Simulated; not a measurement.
## What DFT gives for NaAlSi

```
Al Si Na
1.0
     4.17443    0.00000    0.00000
     0.00000    4.17443    0.00000
     0.00000    0.00000    7.44937
Al Si Na
2 2 2
Direct
  0.75000 0.25000 0.00000
  0.25000 0.75000 0.00000
  0.25000 0.25000 0.22300
  0.75000 0.75000 0.77700
  0.25000 0.25000 0.62200
  0.75000 0.75000 0.37800
```

Single point with PBE, no spin polarisation. Cutoff 420 eV, PAW datasets, 8×8×5 Γ-centred k mesh, fermi-dirac filling (width 0.1 eV).

Formation energy: -0.07 eV an atom against the elements' usual phases (free molecules for gases, crystals otherwise, with no correction for O₂ or N₂), so it is bound against them; other compounds may still compete. Relaxing would lower it.
Electronic structure: It is a metal, with about 0.64 states/eV a cell as the mean within 0.25 eV of the Fermi level, mostly Si p (62 %) and Al s (16 %).
Forces: The largest is on Si3 (and as large on other atoms): 1.08 eV/Å, components (0.00, 0.00, -1.08). It makes 51° with the line to a nearest neighbour, Al1 at 2.67 Å.
Stress: The pressure is -2.7 GPa (compression positive), so with the atoms held at these fractions the cell would first shrink; the forces are large, so a full relaxation may end otherwise. The principal stresses -3.7, -2.2, -2.2 GPa differ, so its shape would change too.
Charges: Bader charges in e: Na +0.79, Al +1.29, Si -2.08. In the mean Al gives up most and Si takes most.

Origin: a database entry at a rescaled volume.

Cost: the run behind this (6 atoms in its input) took 1.7 min of wall time on one thread (processor not recorded). The program was a development build.
